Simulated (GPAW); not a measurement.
MoSe2:

```
Mo Se
1.0
     1.64600   -2.85096    0.00000
     3.29200    0.00000    0.00000
     1.64600   -0.95032   12.92800
Mo Se
2 4
Direct
  0.62045 0.68717 0.00113
  0.21285 0.14613 0.49897
  0.86433 0.89101 0.37099
  0.38531 0.35862 0.88011
  0.77934 0.81148 0.62565
  0.30396 0.27182 0.12445
```

The cell isn't the ideal one: a zone-boundary wave of random shape, sigma 0.05 Å.

Base run:

- Program: GPAW 26.7.0
- Functional: PBE
- Potentials or basis: GPAW PAW data sets (gpaw-data 1.2.1)
- Cutoff: 450 eV
- Basis: pw
- k mesh: 6 × 6 × 2
- Occupations: fermi-dirac, width 0.05 eV
- Spin: no spin polarisation

Its results: band gap on the k mesh 0.78 eV, indirect (least direct gap 1.20 eV).

Q: The run is repeated on the same cell with these changes: occupations from fermi-dirac, width 0.05 eV to fermi-dirac, width 0.001 eV; hubbard terms from none to Mo d U = 6.0 eV. What comes out?

A: Band gap on the k mesh none (metal or under the smearing width).

Caveats: some runs use coarse meshes; the long-wavelength limit can be off by several per cent where d states take part (some runs); response on these states lacks terms of the Hamiltonian (some runs); U without spin polarisation on a metal has little footing (some runs).

A k mesh can miss the band edges.

Run times: of two timed runs behind this (inputs of 6 atoms), the shorter took 2.2 min of wall time and the longer 12 min, on one thread of Arm Neoverse V1. Among them: PBE single point, 2.2 min. The hosts were shared with other jobs.
